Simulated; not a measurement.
All numbers below come from DFT PBE, scalar-relativistic, plane waves, PAW. All cells share a 420 eV cutoff and Γ-centred k meshes spaced at most about 0.3 Å⁻¹ (2π included). No spin polarisation.

These are static total energies at zero pressure.

Two relaxed structures of KF:

1.

```yaml
crystal:
  lattice:
    - [0.00000, 2.70937, 2.70937]
    - [2.70937, 0.00000, 2.70937]
    - [2.70937, 2.70937, 0.00000]
  atoms:
    - { symbol: K, position: [0.00000, 0.00000, 0.00000] }
    - { symbol: F, position: [0.50000, 0.50000, 0.50000] }
```

2.

```yaml
crystal:
  lattice:
    - [3.73722, 0.00000, 0.00000]
    - [-1.86861, 3.23653, 0.00000]
    - [0.00000, 0.00000, 6.60049]
  atoms:
    - { symbol: K, position: [0.00000, 0.00000, 0.50000] }
    - { symbol: K, position: [0.00000, 0.00000, 0.00000] }
    - { symbol: F, position: [0.66667, 0.33333, 0.75000] }
    - { symbol: F, position: [0.33333, 0.66667, 0.25000] }
```

Question: Which would you expect to be lower, and how large is the difference?

Answer: Cell 1 is lower, by 41 meV/atom. Cell 1 has the rock salt type, space group Fm-3m (No. 225), 19.9 Å³/atom and a gap of 5.97 eV on its mesh; cell 2 has the nickel arsenide type, space group P6_3/mmc (No. 194), 20.0 Å³/atom and a gap of 5.90 eV. In cell 1, around K lie 6 F at 2.71 Å; around F lie 6 K at 2.71 Å. In cell 2, around K lie 6 F at 2.72 Å; F has 6 K at 2.72 Å. Origin: cell 1, reached from a cell as deposited in COD, among other starts; cell 2, invented. Shaken at random and relaxed again, cell 1 came back. Checks on cell 1: no imaginary mode on a 4×4×4 q mesh.

Kohn–Sham gaps at this level usually fall short of measured ones. Cells without such a test can be saddle points.
